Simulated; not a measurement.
Input, command and steps of a relaxation.

```yaml
crystal:
  lattice:
    - [7.3704169056, 6.3829682768, 6.7579064593]
    - [-7.3704169056, 6.3829682768, -6.7579064593]
    - [-7.3704169056, -6.3829682768, 6.7579064593]
  atoms:
    - { symbol: Ti, position: [0.0, 0.75, 0.75], spin: 2.0 }
    - { symbol: Zr, position: [0.2478438212, 0.1216279982, 0.8738562203] }
    - { symbol: Zr, position: [0.0, 0.5021840745, 0.5021840745] }
    - { symbol: Zr, position: [0.2478438212, 0.8739876009, 0.626215823] }
    - { symbol: Zr, position: [0.0, 0.25, 0.25] }
    - { symbol: Zr, position: [0.5, 0.25, 0.75] }
    - { symbol: Zr, position: [0.2495878436, 0.6251678134, 0.3754588508] }
    - { symbol: Zr, position: [0.7521561788, 0.6260123991, 0.873784177] }
    - { symbol: Zr, position: [0.0, -0.0021840745, -0.0021840745] }
    - { symbol: Zr, position: [0.5, 0.0007283369, 0.5007283369] }
    - { symbol: Zr, position: [0.2495878436, 0.3741289928, 0.1244200302] }
    - { symbol: Zr, position: [0.7521561788, 0.3783720018, 0.6261437797] }
    - { symbol: Zr, position: [0.5, 0.75, 0.25] }
    - { symbol: Zr, position: [0.7504121564, 0.1258710072, 0.3755799698] }
    - { symbol: Zr, position: [0.5, 0.4992716631, -0.0007283369] }
    - { symbol: Zr, position: [0.7504121564, 0.8748321866, 0.1245411492] }
    - { symbol: S, position: [0.4764062338, 0.7078764553, 0.0176814117] }
    - { symbol: S, position: [0.7264925975, 0.0834566333, 0.1430359642] }
    - { symbol: S, position: [0.477545018, 0.4589903652, 0.7674886964] }
    - { symbol: S, position: [0.7266656615, 0.8330975475, 0.8920550787] }
    - { symbol: S, position: [0.477545018, 0.2100563217, 0.5185546529] }
    - { symbol: S, position: [0.9760488451, 0.2069161015, 0.0171349307] }
    - { symbol: S, position: [0.7367936937, 0.5912459948, 0.6455476989] }
    - { symbol: S, position: [0.2261808386, 0.5829733439, 0.1432074948] }
    - { symbol: S, position: [0.4764062338, 0.9587248221, 0.2685297786] }
    - { symbol: S, position: [0.9750564293, 0.9485074399, 0.7647798778] }
    - { symbol: S, position: [0.7266656615, 0.3346105828, 0.393568114] }
    - { symbol: S, position: [0.2256235578, 0.3314513682, 0.8921134024] }
    - { symbol: S, position: [0.9750564293, 0.7102765515, 0.5265489894] }
    - { symbol: S, position: [0.2255755081, 0.0826393874, 0.6429361207] }
    - { symbol: S, position: [0.9760488451, 0.4589139144, 0.2691327436] }
    - { symbol: S, position: [0.2256235578, 0.8335101554, 0.3941721897] }
    - { symbol: S, position: [0.2632063063, 0.9087540052, 0.8544523011] }
    - { symbol: S, position: [0.522454982, 0.2899436783, 0.9814453471] }
    - { symbol: S, position: [0.2733343385, 0.6669024525, 0.6079449213] }
    - { symbol: S, position: [0.522454982, 0.0410096348, 0.7325113036] }
    - { symbol: S, position: [0.2735074025, 0.4165433667, 0.3569640358] }
    - { symbol: S, position: [0.7744244919, 0.4173606126, 0.8570638793] }
    - { symbol: S, position: [0.5235937662, 0.7921235447, 0.4823185883] }
    - { symbol: S, position: [0.0249435707, 0.7897234485, 0.9734510106] }
    - { symbol: S, position: [0.2733343385, 0.1653894172, 0.106431886] }
    - { symbol: S, position: [0.7743764422, 0.1685486318, 0.6078865976] }
    - { symbol: S, position: [0.5235937662, 0.5412751779, 0.2314702214] }
    - { symbol: S, position: [0.0249435707, 0.5514925601, 0.7352201222] }
    - { symbol: S, position: [0.7738191614, 0.9170266561, 0.3567925052] }
    - { symbol: S, position: [0.0239511549, 0.2930838985, 0.4828650693] }
    - { symbol: S, position: [0.7743764422, 0.6664898446, 0.1058278103] }
    - { symbol: S, position: [0.0239511549, 0.0410860856, 0.2308672564] }
  host:
    lattice:
      - [3.6852084528, 0.0, 0.0]
      - [-1.8426042264, 3.1914841384, 0.0]
      - [0.0, 0.0, 6.7579064593]
    atoms:
      - { symbol: Zr, position: [0.0, 0.0, 0.0] }
      - { symbol: S, position: [0.6666666667, 0.3333333333, 0.7856835537] }
      - { symbol: S, position: [0.3333333333, 0.6666666667, 0.2143164463] }
total_charge: -1
basis:
  ecutwfc: 420
  xc_grid: 2
kpoints:
  mp_grid: { grid: [2, 2, 2], shift: [0.0, 0.0, 0.0] }
hamiltonian:
  xc: pbe
scf:
  occupations: { method: gaussian, width: 0.01 }
output:
  forces: true
  stress: false
  eigenvalues: true
  populations: true
  charged_corrections:
    defect_position: [0.0, 0.75, 0.75]
    epsilon: [[53.0164, 0.0, 0.0], [0.0, 53.0164, 0.0], [0.0, 0.0, 3.7275]]
  write_density: true
  write_potential: true
  elf: true
  volumetric_format: npy
magnetization:
  spin_polarized: true
relax:
  adjacent_minimum: "off"
  f_tol: 0.025
  max_steps: 45
```

```bash
dft run input.yaml --threads 4 --pin off --max-ram 10240MiB --backend cpu --events-out ev --progress --plain --runs-dir out
```

These are results of DFT PBE, scalar-relativistic, plane waves, PAW, not measurements.

The cell holds a point defect: Ti on a Zr site (a), charge −1.

Of 4 frames 4 are shown, positions in Å and forces in eV/Å; the SCF threshold varies from step to step.

```xyz
48
Lattice="7.3704 6.3830 6.7579 -7.3704 6.3830 -6.7579 -7.3704 -6.3830 6.7579" Properties=species:S:1:pos:R:3:forces:R:3 pbc="T T T" step=1 free_energy_over_end_meV_per_atom=0.26
Ti  -11.0556    0.0000    0.0000    0.0000    0.0000    0.0000
Zr   -5.5104   -3.2195    6.7584    0.0521   -0.1103   -0.0129
Zr   -7.4026    0.0000    0.0000   -0.1196    0.0000    0.0000
Zr   -9.2304    3.1635    0.0005   -0.0521   -0.1103   -0.0129
Zr   -3.6852    0.0000    0.0000    0.0000    0.0000    0.0000
Zr   -3.6852    0.0000    6.7579    0.0000    0.0000    0.0000
Zr   -5.5355    3.1870   -0.0008   -0.0282   -0.0324   -0.0235
Zr   -5.5104    3.2195    6.7574    0.0521    0.1103    0.0129
Zr    0.0322    0.0000    0.0000    0.1196    0.0000    0.0000
Zr   -0.0107    0.0000    6.7579   -0.0220    0.0000    0.0000
Zr   -1.8349    3.1870   -0.0008    0.0282   -0.0324   -0.0235
Zr   -1.8600    3.2195    6.7574   -0.0521    0.1103    0.0129
Zr   -3.6852    6.3830    0.0000    0.0000    0.0000    0.0000
Zr    1.8349    3.1960    6.7587   -0.0282    0.0324    0.0235
Zr    0.0107    6.3830    0.0000    0.0220    0.0000    0.0000
Zr   -1.8349    9.5789    0.0008    0.0282    0.0324    0.0235
S    -1.8364    7.4464   -1.4448   -0.0072   -0.0107   -0.0383
S     3.6852    4.2569    5.3122    0.0000   -0.0070   -0.0492
S    -5.5200    1.0790    5.3120   -0.0106   -0.0332   -0.0402
S    -7.3593    4.2620    5.3092   -0.0269   -0.0208   -0.0833
S    -1.8505    1.0790    5.3120    0.0106   -0.0332   -0.0402
S     5.5425    7.4415    5.3135   -0.0294    0.0232   -0.0502
S    -3.6852    4.3563    5.3461    0.0000   -0.0756   -0.0621
S    -3.6852    4.2507   -1.4434    0.0000    0.0148   -0.0546
S    -5.5341    7.4464   -1.4448    0.0072   -0.0107   -0.0383
S    -5.4411    7.3965    5.3477   -0.0638    0.0583   -0.0748
S    -0.0112    4.2620    5.3092    0.0269   -0.0208   -0.0833
S    -7.3552   -2.1385    5.3136   -0.0186    0.0294   -0.0383
S    -1.9293    7.3965    5.3477    0.0638    0.0583   -0.0748
S    -3.6852   -2.1365    5.3109    0.0000    0.0299   -0.0722
S     1.8279    7.4415    5.3135    0.0294    0.0232   -0.0502
S    -7.3856    4.2444   -1.4443    0.0186    0.0294   -0.0383
S   -11.0556    2.0266    1.4118    0.0000    0.0756    0.0621
S    -5.5200   -1.0790    8.2038   -0.0106    0.0332    0.0402
S    -7.3816    2.1210    1.4487    0.0269    0.0208    0.0833
S    -1.8505   -1.0790    8.2038    0.0106    0.0332    0.0402
S    -3.6852    2.1261    1.4457    0.0000    0.0070    0.0492
S    -3.6852    2.1365    8.2050    0.0000   -0.0299    0.0722
S    -5.5341    5.3196    1.4448    0.0072    0.0107    0.0383
S   -12.8115   -1.0135    1.4102   -0.0638   -0.0583    0.0748
S     0.0112    2.1210    1.4487   -0.0269    0.0208    0.0833
S    -0.0152    2.1385    8.2022    0.0186   -0.0294    0.0383
S    -1.8364    5.3196    1.4448   -0.0072    0.0107    0.0383
S    -9.2998   -1.0135    1.4102    0.0638   -0.0583    0.0748
S    -3.6852    8.5152    1.4434    0.0000   -0.0148    0.0546
S    -5.5425   -1.0585    1.4444    0.0294   -0.0232    0.0502
S     0.0152    8.5215    1.4443   -0.0186   -0.0294    0.0383
S    -1.8279   -1.0585    1.4444   -0.0294   -0.0232    0.0502
48
Lattice="7.3704 6.3830 6.7579 -7.3704 6.3830 -6.7579 -7.3704 -6.3830 6.7579" Properties=species:S:1:pos:R:3:forces:R:3 pbc="T T T" step=2 free_energy_over_end_meV_per_atom=0.19
Ti  -11.0556    0.0000    0.0000    0.0000    0.0000    0.0000
Zr   -5.5024   -3.2339    6.7558   -0.0141    0.0451   -0.0097
Zr   -7.4235    0.0000    0.0000    0.0372    0.0000    0.0000
Zr   -9.2384    3.1491   -0.0021    0.0141    0.0451   -0.0097
Zr   -3.6852    0.0000    0.0000    0.0000    0.0000    0.0000
Zr   -3.6852    0.0000    6.7579    0.0000    0.0000    0.0000
Zr   -5.5420    3.1823   -0.0047    0.0080   -0.0098   -0.0315
Zr   -5.5024    3.2339    6.7600   -0.0141   -0.0451    0.0097
Zr    0.0531    0.0000    0.0000   -0.0372    0.0000    0.0000
Zr   -0.0137    0.0000    6.7579   -0.0263    0.0000    0.0000
Zr   -1.8284    3.1823   -0.0047   -0.0080   -0.0098   -0.0315
Zr   -1.8680    3.2339    6.7600    0.0141   -0.0451    0.0097
Zr   -3.6852    6.3830    0.0000    0.0000    0.0000    0.0000
Zr    1.8284    3.2006    6.7626    0.0080    0.0098    0.0315
Zr    0.0137    6.3830    0.0000    0.0263    0.0000    0.0000
Zr   -1.8284    9.5836    0.0047   -0.0080    0.0098    0.0315
S    -1.8359    7.4476   -1.4488   -0.0031    0.0015    0.0377
S     3.6852    4.2534    5.3070    0.0000    0.0133    0.0557
S    -5.5200    1.0820    5.3086    0.0059   -0.0091    0.0378
S    -7.3583    4.2607    5.2916    0.0173    0.0164    0.0945
S    -1.8504    1.0820    5.3086   -0.0059   -0.0091    0.0378
S     5.5466    7.4377    5.3064   -0.0064    0.0263    0.0551
S    -3.6852    4.3549    5.3285    0.0000   -0.0222    0.0772
S    -3.6852    4.2502   -1.4515    0.0000    0.0025    0.0502
S    -5.5345    7.4476   -1.4488    0.0031    0.0015    0.0377
S    -5.4386    7.4003    5.3243   -0.0428    0.0139    0.0819
S    -0.0121    4.2607    5.2916   -0.0173    0.0164    0.0945
S    -7.3497   -2.1359    5.3073   -0.0221   -0.0177    0.0491
S    -1.9318    7.4003    5.3243    0.0428    0.0139    0.0819
S    -3.6852   -2.1328    5.2949    0.0000   -0.0297    0.0793
S     1.8238    7.4377    5.3064    0.0064    0.0263    0.0551
S    -7.3912    4.2471   -1.4506    0.0221   -0.0177    0.0491
S   -11.0556    2.0280    1.4294    0.0000    0.0222   -0.0772
S    -5.5200   -1.0820    8.2072    0.0059    0.0091   -0.0378
S    -7.3825    2.1223    1.4663   -0.0173   -0.0164   -0.0945
S    -1.8504   -1.0820    8.2072   -0.0059    0.0091   -0.0378
S    -3.6852    2.1296    1.4509    0.0000   -0.0133   -0.0557
S    -3.6852    2.1328    8.2210    0.0000    0.0297   -0.0793
S    -5.5345    5.3183    1.4488    0.0031   -0.0015   -0.0377
S   -12.8090   -1.0173    1.4336   -0.0428   -0.0139   -0.0819
S     0.0121    2.1223    1.4663    0.0173   -0.0164   -0.0945
S    -0.0207    2.1359    8.2085    0.0221    0.0177   -0.0491
S    -1.8359    5.3183    1.4488   -0.0031   -0.0015   -0.0377
S    -9.3022   -1.0173    1.4336    0.0428   -0.0139   -0.0819
S    -3.6852    8.5157    1.4515    0.0000   -0.0025   -0.0502
S    -5.5466   -1.0547    1.4515    0.0064   -0.0263   -0.0551
S     0.0207    8.5188    1.4506   -0.0221    0.0177   -0.0491
S    -1.8238   -1.0547    1.4515   -0.0064   -0.0263   -0.0551
48
Lattice="7.3704 6.3830 6.7579 -7.3704 6.3830 -6.7579 -7.3704 -6.3830 6.7579" Properties=species:S:1:pos:R:3:forces:R:3 pbc="T T T" step=3 free_energy_over_end_meV_per_atom=0.01
Ti  -11.0556    0.0000    0.0000    0.0000    0.0000    0.0000
Zr   -5.5075   -3.2247    6.7551    0.0083   -0.0248   -0.0077
Zr   -7.4109    0.0000    0.0000   -0.0312    0.0000    0.0000
Zr   -9.2334    3.1583   -0.0028   -0.0083   -0.0248   -0.0077
Zr   -3.6852    0.0000    0.0000    0.0000    0.0000    0.0000
Zr   -3.6852    0.0000    6.7579    0.0000    0.0000    0.0000
Zr   -5.5377    3.1850   -0.0070   -0.0040   -0.0118   -0.0157
Zr   -5.5075    3.2247    6.7607    0.0083    0.0248    0.0077
Zr    0.0405    0.0000    0.0000    0.0312    0.0000    0.0000
Zr   -0.0127    0.0000    6.7579   -0.0066    0.0000    0.0000
Zr   -1.8327    3.1850   -0.0070    0.0040   -0.0118   -0.0157
Zr   -1.8629    3.2247    6.7607   -0.0083    0.0248    0.0077
Zr   -3.6852    6.3830    0.0000    0.0000    0.0000    0.0000
Zr    1.8327    3.1980    6.7649   -0.0040    0.0118    0.0157
Zr    0.0127    6.3830    0.0000    0.0066    0.0000    0.0000
Zr   -1.8327    9.5809    0.0070    0.0040    0.0118    0.0157
S    -1.8366    7.4475   -1.4459   -0.0034    0.0023    0.0019
S     3.6852    4.2543    5.3116    0.0000   -0.0004    0.0052
S    -5.5203    1.0777    5.3095   -0.0031   -0.0018    0.0052
S    -7.3611    4.2593    5.3023    0.0006    0.0022    0.0083
S    -1.8502    1.0777    5.3095    0.0031   -0.0018    0.0052
S     5.5414    7.4415    5.3077   -0.0034    0.0051    0.0087
S    -3.6852    4.3482    5.3395    0.0000    0.0031    0.0117
S    -3.6852    4.2534   -1.4518    0.0000    0.0021    0.0087
S    -5.5338    7.4475   -1.4459    0.0034    0.0023    0.0019
S    -5.4469    7.4027    5.3355   -0.0058    0.0032    0.0109
S    -0.0093    4.2593    5.3023   -0.0006    0.0022    0.0083
S    -7.3553   -2.1348    5.3081   -0.0031    0.0007    0.0088
S    -1.9235    7.4027    5.3355    0.0058    0.0032    0.0109
S    -3.6852   -2.1331    5.3009    0.0000   -0.0017    0.0096
S     1.8290    7.4415    5.3077    0.0034    0.0051    0.0087
S    -7.3856    4.2482   -1.4498    0.0031    0.0007    0.0088
S   -11.0556    2.0348    1.4184    0.0000   -0.0031   -0.0117
S    -5.5203   -1.0777    8.2063   -0.0031    0.0018   -0.0052
S    -7.3798    2.1236    1.4556   -0.0006   -0.0022   -0.0083
S    -1.8502   -1.0777    8.2063    0.0031    0.0018   -0.0052
S    -3.6852    2.1287    1.4463    0.0000    0.0004   -0.0052
S    -3.6852    2.1331    8.2149    0.0000    0.0017   -0.0096
S    -5.5338    5.3185    1.4459    0.0034   -0.0023   -0.0019
S   -12.8173   -1.0197    1.4224   -0.0058   -0.0032   -0.0109
S     0.0093    2.1236    1.4556    0.0006   -0.0022   -0.0083
S    -0.0151    2.1348    8.2077    0.0031   -0.0007   -0.0088
S    -1.8366    5.3185    1.4459   -0.0034   -0.0023   -0.0019
S    -9.2939   -1.0197    1.4224    0.0058   -0.0032   -0.0109
S    -3.6852    8.5126    1.4518    0.0000   -0.0021   -0.0087
S    -5.5414   -1.0586    1.4503    0.0034   -0.0051   -0.0087
S     0.0151    8.5177    1.4498   -0.0031   -0.0007   -0.0088
S    -1.8290   -1.0586    1.4503   -0.0034   -0.0051   -0.0087
48
Lattice="7.3704 6.3830 6.7579 -7.3704 6.3830 -6.7579 -7.3704 -6.3830 6.7579" Properties=species:S:1:pos:R:3:forces:R:3 pbc="T T T" step=4 free_energy_over_end_meV_per_atom=0.00
Ti  -11.0556    0.0000    0.0000    0.0000    0.0000    0.0000
Zr   -5.5067   -3.2269    6.7543    0.0016   -0.0070   -0.0065
Zr   -7.4133    0.0000    0.0000   -0.0135    0.0000    0.0000
Zr   -9.2341    3.1560   -0.0036   -0.0016   -0.0070   -0.0065
Zr   -3.6852    0.0000    0.0000    0.0000    0.0000    0.0000
Zr   -3.6852    0.0000    6.7579    0.0000    0.0000    0.0000
Zr   -5.5382    3.1837   -0.0081   -0.0009   -0.0055   -0.0144
Zr   -5.5067    3.2269    6.7615    0.0016    0.0070    0.0065
Zr    0.0429    0.0000    0.0000    0.0135    0.0000    0.0000
Zr   -0.0129    0.0000    6.7579   -0.0044    0.0000    0.0000
Zr   -1.8322    3.1837   -0.0081    0.0009   -0.0055   -0.0144
Zr   -1.8637    3.2269    6.7615   -0.0016    0.0070    0.0065
Zr   -3.6852    6.3830    0.0000    0.0000    0.0000    0.0000
Zr    1.8322    3.1993    6.7660   -0.0009    0.0055    0.0144
Zr    0.0129    6.3830    0.0000    0.0044    0.0000    0.0000
Zr   -1.8322    9.5822    0.0081    0.0009    0.0055    0.0144
S    -1.8368    7.4486   -1.4450   -0.0010   -0.0011   -0.0017
S     3.6852    4.2543    5.3127    0.0000    0.0000   -0.0007
S    -5.5204    1.0789    5.3108   -0.0010   -0.0037   -0.0008
S    -7.3604    4.2600    5.3032    0.0010    0.0003    0.0003
S    -1.8501    1.0789    5.3108    0.0010   -0.0037   -0.0008
S     5.5421    7.4406    5.3083   -0.0039    0.0056    0.0005
S    -3.6852    4.3497    5.3403    0.0000   -0.0008    0.0004
S    -3.6852    4.2531   -1.4511    0.0000    0.0017    0.0010
S    -5.5336    7.4486   -1.4450    0.0010   -0.0011   -0.0017
S    -5.4463    7.4020    5.3351   -0.0050    0.0039    0.0004
S    -0.0100    4.2600    5.3032   -0.0010    0.0003    0.0003
S    -7.3548   -2.1353    5.3089   -0.0028    0.0016    0.0009
S    -1.9241    7.4020    5.3351    0.0050    0.0039    0.0004
S    -3.6852   -2.1338    5.3015    0.0000    0.0004    0.0015
S     1.8283    7.4406    5.3083    0.0039    0.0056    0.0005
S    -7.3860    4.2477   -1.4490    0.0028    0.0016    0.0009
S   -11.0556    2.0332    1.4176    0.0000    0.0008   -0.0004
S    -5.5204   -1.0789    8.2050   -0.0010    0.0037    0.0008
S    -7.3804    2.1229    1.4547   -0.0010   -0.0003   -0.0003
S    -1.8501   -1.0789    8.2050    0.0010    0.0037    0.0008
S    -3.6852    2.1286    1.4452    0.0000    0.0000    0.0007
S    -3.6852    2.1338    8.2143    0.0000   -0.0004   -0.0015
S    -5.5336    5.3173    1.4450    0.0010    0.0011    0.0017
S   -12.8168   -1.0191    1.4228   -0.0050   -0.0039   -0.0004
S     0.0100    2.1229    1.4547    0.0010   -0.0003   -0.0003
S    -0.0156    2.1353    8.2069    0.0028   -0.0016   -0.0009
S    -1.8368    5.3173    1.4450   -0.0010    0.0011    0.0017
S    -9.2945   -1.0191    1.4228    0.0050   -0.0039   -0.0004
S    -3.6852    8.5128    1.4511    0.0000   -0.0017   -0.0010
S    -5.5421   -1.0577    1.4496    0.0039   -0.0056   -0.0005
S     0.0156    8.5182    1.4490   -0.0028   -0.0016   -0.0009
S    -1.8283   -1.0577    1.4496   -0.0039   -0.0056   -0.0005
```

The run took 10 min on 4 threads of Arm Neoverse V1, with other jobs on the host, peak memory 7.3 GiB.

The relaxation kept the symmetry at the defect while a level is partly filled, so a state in which the carrier settles on fewer atoms was held off and may lie lower. The cell is also small for a charged defect.